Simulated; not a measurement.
Relaxed structure of CH3F on the (001) surface of WS2, one molecule per 34.5 Å² (the molecule's atoms stand last):

```xyz
17
Lattice="6.3144 0.0000 0.0000 -3.1572 5.4684 0.0000 0.0000 0.0000 22.9328" Properties=species:S:1:pos:R:3 pbc="T T T"
S     3.1572    1.8228    8.0000
S     1.5786    4.5570    8.0000
S     0.0000    1.8228    8.0000
S    -1.5786    4.5570    8.0000
W     1.5787    0.9106    9.5772
W    -0.0006    3.6465    9.5777
W     4.7356    0.9116    9.5780
W     3.1578    3.6465    9.5753
S     3.1550    1.8259   11.1508
S     1.5798    4.5555   11.1537
S     0.0017    1.8237   11.1535
S    -1.5798    4.5567   11.1559
C     4.4104    1.0399   14.4059
F     3.2191    0.3252   14.2275
H     5.2030    0.5536   13.8214
H     4.2613    2.0688   14.0525
H     4.6652    1.0353   15.4738
```

Level of theory: DFT PBE+D3(BJ), scalar-relativistic, plane waves, PAW. Cutoff 420 eV; k points 3×3×1 on the computed 17-atom cell (Γ-centred); Gaussian smearing, width 0.05 eV; no spin polarisation. A dipole correction removes the field between periodic images along c.

The slab and the molecular layer are also computed alone at these places.

(1) How does the adsorption energy per molecule split into interaction and deformation?

(2) How much charge moves across the plane at z = 12.49 Å, midway between slab and molecule?

(3) How does the density difference (whole less rigid parts, positive where electrons gather), summed over the plane, run along c?

Results:

(1) E_ads = -0.207 eV: interaction of the rigid parts -0.182 eV, deformation of the slab +0.004 eV, deformation of the molecule with its lateral interactions -0.029 eV.

(2) No net charge (under 0.01 e); half the integral of |Δρ| is 0.03 e.

(3) (z (Å), Δρ (e/Å)): (6.02, 0.000), (6.16, 0.000), (6.31, 0.000), (6.59, 0.000), (6.74, 0.000), (6.88, 0.000), (7.02, 0.000), (7.17, 0.000), (7.45, 0.000), (7.60, 0.000), (7.74, 0.000), (7.88, 0.000), (8.03, 0.000), (8.31, 0.000), (8.46, 0.000), (8.60, 0.000), (8.74, 0.000), (8.89, 0.000), (9.17, 0.000), (9.32, 0.000), (9.46, 0.000), (9.60, 0.001), (9.75, 0.001), (10.03, 0.001), (10.18, 0.000), (10.32, 0.000), (10.46, -0.001), (10.61, -0.001), (10.89, 0.000), (11.04, 0.001), (11.18, 0.002), (11.32, 0.004), (11.47, 0.004), (11.75, 0.004), (11.90, 0.003), (12.04, 0.002), (12.18, 0.002), (12.47, 0.002), (12.61, 0.002), (12.76, 0.001), (12.90, 0.001), (13.04, 0.001), (13.33, -0.001), (13.47, -0.003), (13.62, -0.004), (13.76, -0.005), (13.90, -0.005), (14.19, 0.000), (14.33, -0.001), (14.48, -0.003), (14.62, -0.003), (14.76, -0.003), (15.05, -0.001), (15.19, -0.001), (15.34, 0.000), (15.48, 0.000), (15.62, 0.000), (15.91, 0.000), (16.05, 0.000), (16.20, 0.000), (16.34, 0.000), (16.48, 0.000), (16.77, 0.000), (16.91, 0.000), (17.06, 0.000), (17.20, 0.000), (17.34, 0.000), (17.63, 0.000), (17.77, 0.000), (17.92, 0.000)

The reference crystal is a form of WS2, which isn't its usual structure.

Wall-clock times, where recorded: PBE+D3(BJ) single point (3 runs, 5 to 17 atoms), 4.3 to 22 s each on 2 threads of Arm Neoverse V1; PBE+D3(BJ) cell relaxation (3 atoms), 29 s on one thread of AMD EPYC 9R45 (Zen 5); PBE+D3(BJ) relaxation (5 runs, 5 to 17 atoms), 19 s to 12 min each on 2 to 4 threads of Arm Neoverse V1. Launch command of the longest: `dft run input.yaml --threads 2 --pin off --max-ram 6144MiB --backend cpu --events-out ev --progress --plain --runs-dir out`. The times give a sense of scale, and aren't a controlled comparison. The hosts were shared, so the times are rough. The program was a development build.
